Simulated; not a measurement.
# InSb2S4Br: the band gap up the ladder of functionals

One table from this session's results is given with a row withheld; the runs are named, their logs left out.

The runs shown are made with an electronic-structure code. PAW datasets, plane waves. The values are computed, spin-unpolarised, and not measurements.

### The cell

The cell was relaxed beforehand with r2SCAN+rVV10.

It is monoclinic, C2/m (No. 12); conventional cell a = 20.214 Å, b = 3.867 Å, c = 11.743 Å, β = 119.5°, 24.97 Å³ an atom. Near In stand 4 S at 2.55–2.60 Å and 2 Br at 2.82 Å; near Sb stand 3 S at 2.48–2.67 Å; near Sb stand 3 S at 2.49–2.58 Å; near S stand 1 Sb at 2.48 Å; near S stand 3 Sb at 2.49–2.67 Å.

As a file:

Space group C2/m (No. 12). a = 20.214 Å, b = 3.867 Å, c = 11.743 Å, α = 90.00°, β = 119.49°, γ = 90.00°
```csv
atom,site,symmetry,x,y,z
In,4i,m,0.8366,0.5000,0.5671
Sb,4i,m,0.7061,0.0000,0.0981
Sb,4i,m,0.0474,0.0000,0.7832
S,4i,m,0.8195,0.5000,0.1314
S,4i,m,0.3977,0.5000,0.9752
S,4i,m,0.2873,0.5000,0.6513
S,4i,m,0.9641,0.5000,0.7878
Br,4i,m,0.1035,0.0000,0.5323
```

Set-up of the first run:

input.yaml reads:

```yaml
crystal:
  lattice:
    - [10.1068668685, -1.9333816201, 0.0746494819]
    - [10.1068668685, 1.9333816201, 0.0746494819]
    - [-5.8562088184, 0.0, 10.1784989764]
  atoms:
    - { symbol: In, position: [0.3366317157, 0.3366317157, 0.5670860245] }
    - { symbol: In, position: [0.6633682843, 0.6633682843, 0.4329139755] }
    - { symbol: Sb, position: [0.7061379034, 0.7061379034, 0.098051536] }
    - { symbol: Sb, position: [0.047436804, 0.047436804, 0.7832451183] }
    - { symbol: Sb, position: [0.952563196, 0.952563196, 0.2167548817] }
    - { symbol: Sb, position: [0.2938620966, 0.2938620966, 0.901948464] }
    - { symbol: S, position: [0.3194688023, 0.3194688023, 0.1314329867] }
    - { symbol: S, position: [0.897666873, 0.897666873, 0.9752277686] }
    - { symbol: S, position: [0.7872502409, 0.7872502409, 0.6512915125] }
    - { symbol: S, position: [0.4641499964, 0.4641499964, 0.7877750448] }
    - { symbol: S, position: [0.2127497591, 0.2127497591, 0.3487084875] }
    - { symbol: S, position: [0.5358500036, 0.5358500036, 0.2122249552] }
    - { symbol: S, position: [0.6805311977, 0.6805311977, 0.8685670133] }
    - { symbol: S, position: [0.102333127, 0.102333127, 0.0247722314] }
    - { symbol: Br, position: [0.1034942374, 0.1034942374, 0.5322825072] }
    - { symbol: Br, position: [0.8965057626, 0.8965057626, 0.4677174928] }
kpoints:
  mp_grid: { grid: [8, 8, 4] }
  band_path:
    path:
      - [[0.0, 0.0, 0.0], [-0.2620738621592, 0.2620738621592, -7.617127996166e-18]]
      - [[-0.7379261378408, -0.2620738621592, -1.568414580655e-17], [-0.5, -0.5, -1.568414580655e-17], [0.0, 0.0, 0.0], [-0.5, -0.5, 0.5], [-0.7481577273021, -0.2518422726979, 0.5]]
      - [[-0.2518422726979, 0.2518422726979, 0.5], [4.028827369463e-19, 2.762263726187e-19, 0.5], [0.0, 0.0, 0.0]]
      - [[-0.5, 1.315518360628e-17, 0.5], [0.0, 0.0, 0.0], [-0.5, 2.056604789622e-19, -4.799326041813e-17]]
    npoints: 10
hamiltonian:
  xc: pbe
scf:
  occupations: { method: fermi_dirac, width: 0.02 }
  n_extra_bands: 8
output:
  forces: true
  stress: true
  eigenvalues: true
```

Among the steps run: Band structure with PBE; r2SCAN at the same geometry; HSE06 at the same geometry; PBE+SOC at the same geometry; PBE0 at the same geometry.

One table of the session follows, with a row left open; its other results are not shown here.

```
  level  gap (eV)
    PBE      1.52
 r2SCAN      1.78
  HSE06      2.19
PBE+SOC      1.47
   PBE0         ?
```

Q: Estimate the row for PBE0 from the others.

As computed: gap (eV): 2.83. In the column «gap (eV)» it is the highest.

Meshes: PBE 8×8×4, r2SCAN 8×8×4, HSE06 4×4×2, PBE+SOC 8×8×4, PBE0 4×4×2

What this shows: PBE+SOC gives the least gap, 1.47 eV, and PBE0 the largest, 2.83 eV. PBE reaches 70 % of the HSE06 value, and r2SCAN 81 %. PBE0 lies 0.64 eV above HSE06, which differs from it by screening the long-range exchange.

Limits of these values: Warnings in the runs' records: stress exchange threshold loose, stress scf threshold loose.

Run times: 5 timed runs behind this (inputs of 16 atoms) took 31 s to 4.4 min of wall time each (median 40 s), on one NVIDIA H100 GPU, with 2 threads of AMD EPYC 7R13 (Zen 3). Among them: PBE band structure, 31 s; r2SCAN single point, 40 s; HSE06 single point, 3.6 min; PBE0 single point, 4.4 min. The times give a sense of scale, and aren't a controlled comparison. The hosts were shared, so the times are rough. The program was a development build.
